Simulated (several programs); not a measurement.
What each method gives for AlGaN2 (P-4m2)

AlGaN2 (P-4m2) from a database of computed structures, relaxed with r2SCAN in the unnamed code, was computed with several methods. The symmetry is P-4m2 (No. 115, tetragonal); conventional cell a = 3.138 Å, c = 4.423 Å, 10.89 Å³ an atom. Al has 4 N at 1.89 Å; Ga has 4 N at 1.95 Å; N has 2 Al at 1.89 Å and 2 Ga at 1.95 Å. Calculated for a static, non-magnetic cell.

```xyz
4
Lattice="3.1385 0.0000 0.0000 0.0000 3.1385 0.0000 0.0000 0.0000 4.4227" Properties=species:S:1:pos:R:3 pbc="T T T"
Al    1.5692    1.5692    2.2114
Ga    0.0000    0.0000    0.0000
N     1.5692    0.0000    3.2688
N     0.0000    1.5692    1.1539
```

Gaps and times are for a single point on this cell; volume and bulk modulus come from each method's own relaxation or energy curve at fixed shape, which is too stiff where a cell has free coordinates or axes. Times are rough, from shared hosts (Arm Neoverse V1; Arm Neoverse V2), and each method has its own mesh and cell size. A double dagger marks a value from a curve with shape and coordinates held. PM6 (MOPAC), PM7 (MOPAC), GFN1-xTB (tblite), GFN2-xTB (tblite) treat a cluster of cells at its zone centre, which samples few k points: where these miss a band edge, the gap comes out too large for that reason alone. Gaps from k meshes are read at a limited set of points (mesh, symmetry points, PBE's band edges), so each method's own least gap may be somewhat smaller. xTB and the PM methods were fitted mostly to molecules, and can miss a solid's gap by electronvolts. Minimal bases can be far off for gaps. Times of the plane-wave ladder aren't listed, since it ran on unlike processors and cards. G0W0 is at finite bands, cutoff and mesh. d marks a direct gap, i an indirect one (no mark: not told apart), a dash a value that wasn't computed or didn't pass its checks.

| method | kind | gap (eV) | own volume (Å³/atom) | bulk modulus (GPa) | atoms computed | processor time |
| --- | --- | --- | --- | --- | --- | --- |
| PBEsol | semilocal | – | 10.92 | – | 4 | – |
| light PBE (260 eV and a coarse mesh) | light plane-wave | 2.57 d | – | – | 4 | 1.3 s |
| LDA | semilocal | 2.87 d | 10.64 | – | 4 | – |
| PBE | semilocal | 2.85 d | 11.20 | 183‡ | 4 | – |
| PM7 (MOPAC) | semi-empirical | 9.58 | – | – | cluster | – |
| PM6 (MOPAC) | semi-empirical | 7.18 | – | – | cluster | – |
| GFN1-xTB (tblite) | tight binding | 1.07 | – | – | cluster | – |
| PBE/SZV (CP2K) | small basis | 2.98 d | 11.76‡ | 166‡ | 4 | – |
| GFN2-xTB (tblite) | tight binding | 2.42 | 10.47‡ | 155‡ | cluster | – |
| r2SCAN | semilocal | 3.37 d | 10.89 | 204‡ | 4 | – |
| PBE+SOC | semilocal | 2.85 d | – | – | 4 | – |
| PBE/single zeta (GPAW) | small basis | 2.91 d | – | – | 4 | – |
| PBE/DZVP (CP2K) | small basis | 2.91 d | 11.26‡ | 179‡ | 4 | – |
| G0W0@LDA (140 eV screening cutoff) | many-body | 4.27 | – | – | 4 | – |
| PBE0 | hybrid | 4.87 d | – | – | 4 | – |
| HSE06 | hybrid | 4.16 d | 10.87 | – | 4 | – |
| Hartree-Fock | exact exchange | 11.74 i | – | – | 4 | – |
| DDH-PBE0 | hybrid | 4.41 d | – | – | 4 | – |
| r2SCANh | hybrid | 4.10 d | – | – | 4 | – |
| G0W0@HSE06 (140 eV screening cutoff) | many-body | 4.84 | – | – | 4 | – |
| HSE06+SOC | hybrid | 4.17 d | – | – | 4 | – |
| G0W0@r2SCAN (210 eV screening cutoff) | many-body | 4.54 | – | – | 4 | – |
| G0W0@PBE (220 eV screening cutoff) | many-body | 4.25 | – | – | 4 | – |

Against HSE06 (4.16 eV) and with closed or daggered gaps left aside, the nearest gap at the points sampled is that of HSE06+SOC (+0.01 eV) and the farthest that of Hartree-Fock (+7.58 eV). HSE06 is only a yardstick of convenience: for gaps this wide it usually falls short of measured ones, so a larger value can be the better one.

Volumes against r2SCAN's: PBEsol +0.3 %, LDA -2.3 %, PBE +2.8 %, HSE06 -0.2 %.

Only the rows marked +SOC include spin-orbit coupling.
